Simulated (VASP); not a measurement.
## From VASP inputs to the unnamed code: CuCl (database structure)

INCAR

```
ENCUT = 520
EDIFF = 1E-7
IBRION = -1
LREAL = .FALSE.
ISMEAR = 0
LCHARG = .FALSE.
NBANDS = 16
ALGO = Normal
LWAVE = .FALSE.
METAGGA = R2SCAN
NSW = 0
NELM = 120
SIGMA = 0.01
ISIF = 2
PREC = Accurate
LASPH = .TRUE.
```

KPOINTS

```
KPOINTS created by Atomic Simulation Environment
0
Gamma
8 8 8
0 0 0
```

KPOINTS_OPT

```
special points
6
Reciprocal
0.0000000000 0.0000000000 0.0000000000 1
0.4999999990 0.4999681967 -0.0000318023 1
0.6249920489 0.6249522960 0.2499602471 1
0.7499761490 0.3749284471 0.3749522981 1
0.4999840994 0.4999522971 0.4999681977 1
0.7499840988 0.4999363964 0.2499522976 1
```

POSCAR

```
Cu Cl
 1.0000000000000000
     1.8942213142540580    1.0936291856893072    3.0929553592267132
    -1.8942213142540580    1.0936291856893072    3.0929553592267132
    -0.0000000000000000   -2.1872583713786140    3.0929553592267132
 Cu  Cl
   1   1
Cartesian
 -0.0000000000000000  0.0000000000000004  9.1998856453882798
  0.0000000000000000  0.0000000000000001  2.2409562283913314
```

VASP ran with the recommended PBE PAW datasets (18 valence electrons in the cell).

Q: Translate these files to an unnamed-code input.

A: 

```yaml
crystal:
  lattice:
    - [1.8942213143, 1.0936291857, 3.0929553592]
    - [-1.8942213143, 1.0936291857, 3.0929553592]
    - [0.0, -2.1872583714, 3.0929553592]
  atoms:
    - { symbol: Cu, position: [0.9914881375, 0.9914881375, 0.9914881375] }
    - { symbol: Cl, position: [0.2415118625, 0.2415118625, 0.2415118625] }
kpoints:
  mp_grid: { grid: [8, 8, 8] }
  band_path:
    path:
      - [0.0, 0.0, 0.0]
      - [0.499999999, 0.4999681967, -3.18023e-05]
      - [0.6249920489, 0.624952296, 0.2499602471]
      - [0.749976149, 0.3749284471, 0.3749522981]
      - [0.4999840994, 0.4999522971, 0.4999681977]
      - [0.7499840988, 0.4999363964, 0.2499522976]
    npoints: 1
hamiltonian:
  xc: r2scan
scf:
  occupations: { method: fixed }
  n_extra_bands: 4
output:
  forces: true
  stress: true
  eigenvalues: true
```

Other inputs would serve too.

```tsv
	VASP	unnamed code
gap between bands v and c	0.95 eV	0.97 eV
least direct gap	0.95 eV	0.97 eV
pressure	0.1 GPa	0.0 GPa
```

Datasets and cutoffs are each program's own. VASP's cell holds 18 valence electrons and the unnamed code's 26. The unnamed code's stress includes a Pulay correction; VASP's doesn't.

The r2SCAN single point behind this (2 atoms in its input) took 2.4 min of wall time on one MPI rank of Intel Xeon Platinum 8488C. Command: `mpirun -np 1 vasp_std`. The host was shared, so the time is rough.
